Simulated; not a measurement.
**MnAu: single point with PBE**

Crystal: MnAu.

```xyz
2
Lattice="3.2078 0.0000 0.0000 0.0000 3.2078 0.0000 0.0000 0.0000 3.2078" Properties=species:S:1:pos:R:3 pbc="T T T"
Au    0.0000    0.0000    0.0000
Mn    1.6039    1.6039    1.6039
```

The cell comes from a database or a generator and needn't be the stable form of this composition.

| Property | Result |
| --- | --- |
| Program | unnamed code |
| Task | single point |
| Functional | PBE |
| Potentials or basis | built-in PAW |
| Cutoff | 420 eV (not typed: the program's choice for these potentials) |
| k mesh | 8 × 8 × 8 |
| Occupations | fermi-dirac, width 0.05 eV |
| Spin | collinear spin, ferromagnetic start |
| Starting moments | [0.0, 4.0] μB |

```json
{"Pressure": "0.6 GPa", "Band gap on the k mesh": "none (metal or under the smearing width)", "Net moment": "4.06 μB per cell", "Absolute moment": "4.23 μB per cell", "Site moments": "Au +0.08; Mn +3.90 μB"}
```

Levels at points of the mesh, in eV from the Fermi level:
Spin up:
```tsv
k point	band 17	band 18	band 19	band 20	band 21	band 22
(0.00, 0.00, 0.00)	-1.50	-1.50	-1.50	6.17	6.17	6.17
(0.00, 0.00, -0.50)	-2.69	-2.20	-2.18	-1.30	12.07	12.07
(0.00, -0.50, -0.50)	-1.27	-1.27	-0.92	-0.92	2.46	5.01
(-0.50, -0.50, -0.50)	-1.92	-1.92	3.20	5.44	5.50	5.50
```
Spin down:
```csv
k point,band 11,band 12,band 13,band 14,band 15,band 16,band 17,band 18,band 19,band 20
"(0.00, 0.00, 0.00)",-5.97,-3.98,-3.98,-3.98,0.87,0.87,1.83,1.83,1.83,6.63
"(0.00, 0.00, -0.50)",-4.52,-4.52,-3.99,-3.72,-2.12,0.02,0.56,0.56,1.41,2.41
"(0.00, -0.50, -0.50)",-4.79,-4.79,-3.01,-1.50,-0.58,-0.58,1.19,1.87,1.87,2.18
"(-0.50, -0.50, -0.50)",-5.69,-2.96,-2.96,-1.26,-1.26,-1.26,2.22,2.22,3.13,6.83
```

It took 2.9 s on 2 threads of Arm Neoverse V1, with other jobs on the host, peak memory 0.33 GiB.

Spin-orbit coupling is left out, which matters for the levels of Au.
